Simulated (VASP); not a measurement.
Input of a VASP 6.6.1 run:

Contents of INCAR:

```
PREC = Accurate
ENCUT = 520
EDIFF = 1E-7
ISMEAR = -1
SIGMA = 0.05
LREAL = F
LASPH = T
NELM = 60
ALGO = Normal
ISIF = 2
LWAVE = F
LCHARG = F
GGA = PE
NBANDS = 20
```

File KPOINTS:

```
Automatic mesh
0
Gamma
  9 9 9
```

POSCAR

```
LuH2
1.0
    0.0000000000      2.5165000000      2.5165000000
    2.5165000000      0.0000000000      2.5165000000
    2.5165000000      2.5165000000      0.0000000000
Lu H
1 2
Direct
    0.0000000000      0.0000000000      0.0000000000
    0.7500000000      0.7500000000      0.7500000000
    0.2500000000      0.2500000000      0.2500000000
```

Potentials or basis: VASP PAW PBE potentials, release 64 (Lu, H).

Run with:

```sh
$ cat potpaw_PBE.64/Lu/POTCAR potpaw_PBE.64/H/POTCAR > POTCAR
$ mpirun -np 1 vasp_std > vasp.out
```

(1) Estimate the pressure.

(2) Estimate the band gap on the k mesh.

Results:

(1) -0.4 GPa.

(2) none (metal or under the smearing width).

Run time: the PBE single point behind this (3 atoms in its input) took 20 s of wall time on one MPI rank of Intel Xeon Platinum 8559C (Emerald Rapids). The host was shared with other jobs, which can slow a run.
